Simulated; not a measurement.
## Calculated ¹⁷O NMR of the central transition for LiVO2F2

Cell: a computed structure from the Materials Project (it need not be an observed phase).

Space group Pca2_1 (No. 29); a = 6.7104, b = 5.0861, c = 8.4650 Å.

```csv
site,Wyckoff,site symmetry,x,y,z
Li,4a,1,0.2470,0.0287,0.2731
V,4a,1,0.9897,0.5459,0.9783
O9,4a,1,0.0365,0.3158,0.3037
O10,4a,1,0.2461,0.6083,0.0314
F17,4a,1,0.0853,0.1788,0.6116
F18,4a,1,0.0634,0.2032,0.9200
```

One atom of each set is listed.

All values are calculated (DFT, PBE, plane waves and PAW, scalar-relativistic, 420 eV cutoff, Γ-centred 4×5×3 k-points, Fermi–Dirac smearing 0.02 eV), not measured.

¹⁷O has I = 5/2 and Q = -25.58 mb (Pyykkö 2018); at 23.5 T its Larmor frequency is ν₀ = 135.7 MHz. Only the quadrupole interaction is simulated: positions count from each site's isotropic chemical shift, and J coupling is left out, as are shift anisotropy and dipolar coupling, which fast spinning averages.

(1) Simulate the second-order pattern (fast magic-angle spinning, Gaussian broadening 0.02 kHz) of site O10 (2 V at 1.81–1.87 Å, angle 134°; also 2 Li at 2.96–3.06 Å).

Answers

(1) The calculation gives C_Q = -2.65 MHz and η = 0.63, so ν_Q = 0.398 MHz and the centre of gravity lies at -2.60 ppm (-0.353 kHz).

```json
{"offset (kHz)": "-0.8725", "height": "0"}
{"offset (kHz)": "-0.8433", "height": "1"}
{"offset (kHz)": "-0.8140", "height": "7"}
{"offset (kHz)": "-0.7847", "height": "8"}
{"offset (kHz)": "-0.7554", "height": "8"}
{"offset (kHz)": "-0.7261", "height": "9"}
{"offset (kHz)": "-0.6969", "height": "17"}
{"offset (kHz)": "-0.6676", "height": "23"}
{"offset (kHz)": "-0.6383", "height": "24"}
{"offset (kHz)": "-0.6090", "height": "26"}
{"offset (kHz)": "-0.5797", "height": "28"}
{"offset (kHz)": "-0.5505", "height": "30"}
{"offset (kHz)": "-0.5212", "height": "33"}
{"offset (kHz)": "-0.4919", "height": "38"}
{"offset (kHz)": "-0.4626", "height": "64"}
{"offset (kHz)": "-0.4333", "height": "100"}
{"offset (kHz)": "-0.4041", "height": "74"}
{"offset (kHz)": "-0.3748", "height": "68"}
{"offset (kHz)": "-0.3455", "height": "69"}
{"offset (kHz)": "-0.3162", "height": "80"}
{"offset (kHz)": "-0.2869", "height": "85"}
{"offset (kHz)": "-0.2577", "height": "63"}
{"offset (kHz)": "-0.2284", "height": "54"}
{"offset (kHz)": "-0.1991", "height": "48"}
{"offset (kHz)": "-0.1698", "height": "44"}
{"offset (kHz)": "-0.1405", "height": "41"}
{"offset (kHz)": "-0.1113", "height": "38"}
{"offset (kHz)": "-0.0820", "height": "36"}
{"offset (kHz)": "-0.0527", "height": "34"}
{"offset (kHz)": "-0.0234", "height": "25"}
{"offset (kHz)": "0.0059", "height": "1"}
{"offset (kHz)": "0.0351", "height": "0"}
```

At O10 V_zz runs parallel to the line that joins its two neighbours (within 4°).

The largest force is 1.0 eV/Å, so the atoms aren't at the calculated equilibrium and relaxing them would move these values.

Cost: a run of the calculation behind this (24 atoms in its input) needed 41 s of wall time on one thread of Intel Xeon 6975P-C (Granite Rapids), with a peak memory of 0.79 GiB. Launch command: `dft run input.yaml --threads 1 --pin off --max-ram 2560MiB --backend cpu --events-out ev --progress --plain --runs-dir out`. The host was shared with other jobs. The program was a development build.
